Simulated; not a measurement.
Convex hull of La–Ni

Computed with an electronic-structure code, DFT PBE, scalar-relativistic, plane waves, PAW. All cells share a 420 eV cutoff and Γ-centred k meshes spaced at most about 0.3 Å⁻¹ (about 0.25 or finer for metals, 2π included). Spin is collinear in cells that carry moments; the others ran without spin or lost their moments.

The zero of energy is the elements' standard structures at the same level; no fitted shifts are applied.

These are static total energies at zero pressure. For metals, differences of a few meV/atom aren't resolved. A magnetic state wasn't ruled out in cells without spin, among them La7Ni3 P6_3mc, LaNi Cmcm, La2Ni3 Cmce, LaNi2 Fd-3m, La7Ni16 I-42m and others. The magnetic state reached may not be the lowest.

Database cells and invented structures were relaxed alike (other known phases may be missing); the table has the lowest at each composition. The Crystallography Open Database lists cells of La2Ni7, La7Ni16, La7Ni3 in space groups or compositions that no row was matched to. With those missing, distances from the hull are lower bounds, and a phase on this hull needn't be on the true one. Materials Project cells can be hypothetical.

```tsv
phase	lowest structure	reached from	V (Å³/atom)	ΔE_f (eV/atom)	above hull (eV/atom, at least)	gap on mesh (eV)	sum of site moments (μB/atom)
La7Ni3	P6_3mc (No. 186)	a Materials Project cell	28.7	-0.228	0.000	0.00	-
LaNi	Cmcm (No. 63)	a Materials Project cell	23.1	-0.324	0.000	0.00	-
La2Ni3	Cmce (No. 64)	a cell as deposited in COD	19.4	-0.324	0.007	0.00	-
LaNi2	Fd-3m (No. 227)	a cell as deposited in COD	16.7	-0.313	0.023	0.00	-
La7Ni16	I-42m (No. 121)	a Materials Project cell	17.0	-0.338	0.000	0.00	-
LaNi3	R-3m (No. 166)	a Materials Project cell	15.5	-0.318	0.002	0.00	-
La2Ni7	R-3m (No. 166)	a Materials Project cell	15.1	-0.310	0.000	0.00	0.13
LaNi5	P6/mmm (No. 191)	a Materials Project cell	14.4	-0.272	0.000	0.00	-
```

On the hull of the phases computed: La7Ni3, LaNi, La7Ni16, La2Ni7, LaNi5. The deepest is La7Ni16 at -0.338 eV/atom. Within 10 meV/atom of the hull, too near to call: La2Ni3, LaNi3, La2Ni7.

LaNi2 in this cell would release 23 meV/atom by parting into 14.8 % LaNi + 85.2 % La7Ni16 (shares of atoms). It is a compound on record, and a margin this small is within the functional's error. Some structure types and database cells were kept out of the candidates from the start, so a known form may be missing.
